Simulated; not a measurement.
**Relaxing AlGaAs$_{2}$**

Theory: DFT PBEsol, scalar-relativistic, plane waves, PAW. Settings: 420 eV cutoff, 12×12×12 k-mesh, Gaussian smearing of 0.02 eV, no spin polarisation.

What was changed: relaxed at 60 GPa.

Other phases may be more stable at this pressure.

Command:

```bash
dft run input.yaml --threads 1 --pin off --max-ram 2560MiB --backend cpu --events-out ev --progress --plain --runs-dir out
```

Input:

```yaml
crystal:
  lattice:
    - [1.7970592577, 1.0375326461, 5.8653042332]
    - [-1.7970592577, 1.0375326461, 5.8653042332]
    - [0.0, -2.0750652923, 5.8653042332]
  atoms:
    - { symbol: Al, position: [0.99981233, 0.99981233, 0.99981233] }
    - { symbol: Ga, position: [0.5000606278, 0.5000606278, 0.5000606278] }
    - { symbol: As, position: [0.1249698424, 0.1249698424, 0.1249698424] }
    - { symbol: As, position: [0.6251582001, 0.6251582001, 0.6251582001] }
basis:
  ecutwfc: 420
kpoints:
  mp_grid: { grid: [12, 12, 12] }
hamiltonian:
  xc: pbesol
scf:
  occupations: { method: gaussian, width: 0.02 }
output:
  forces: true
  stress: true
  eigenvalues: true
relax:
  adjacent_minimum: "off"
  f_tol: 0.008
  max_steps: 50
  cell: { stress_tol: 0.08, p_target: 60.0 }
```

F is the free energy. Steps run on the plane waves of an earlier cell, but the last one, and at times one on the way, on a freshly chosen basis, so a repeated geometry can differ a little in energy. The relaxation lowers the enthalpy F + PV at the target pressure, so F itself can rise.

Steps:

```tsv
step	F − F(1) (eV)	largest force component (eV/Å)	V (Å³/atom)	P (GPa)
1	0.0000	0.047	16.404	46.97
2	1.4678	0.068	15.345	65.00
3	1.0335	0.022	15.624	59.74
4	1.0545	0.016	15.610	59.99
5	1.0552	0.008	15.609	60.00
6	1.0562	0.001	15.609	60.00
7	1.0571	0.001	15.609	59.99
```

Relaxed structure:

```yaml
crystal:
  lattice:
    - [1.77018, 1.02201, 5.75176]
    - [-1.77018, 1.02201, 5.75176]
    - [0.00000, -2.04402, 5.75176]
  atoms:
    - { symbol: Al, position: [0.99952, 0.99952, 0.99952] }
    - { symbol: Ga, position: [0.49992, 0.49992, 0.49992] }
    - { symbol: As, position: [0.12495, 0.12495, 0.12495] }
    - { symbol: As, position: [0.62560, 0.62560, 0.62560] }
```

It takes space group R3m (No. 160, trigonal). Conventional cell: a = 3.540 Å, b = 3.540 Å, c = 17.255 Å, α = 90.00°, β = 90.00°, γ = 120.00°. Al (site symmetry 3m) has 4 As at 2.16 Å as nearest neighbours. Ga (site symmetry 3m) is surrounded by 4 As at 2.17 Å. As (site symmetry 3m) has 1 Al at 2.16 Å and 3 Ga at 2.17 Å as nearest neighbours. As (site symmetry 3m) has 3 Al at 2.16 Å and 1 Ga at 2.17 Å as nearest neighbours.

The run converged. It took 7.1 min on 1 thread of Intel(R) Xeon(R) Processor @ 2.50GHz (Skylake/Cascade Lake) (shared host), peak memory 0.61 GiB.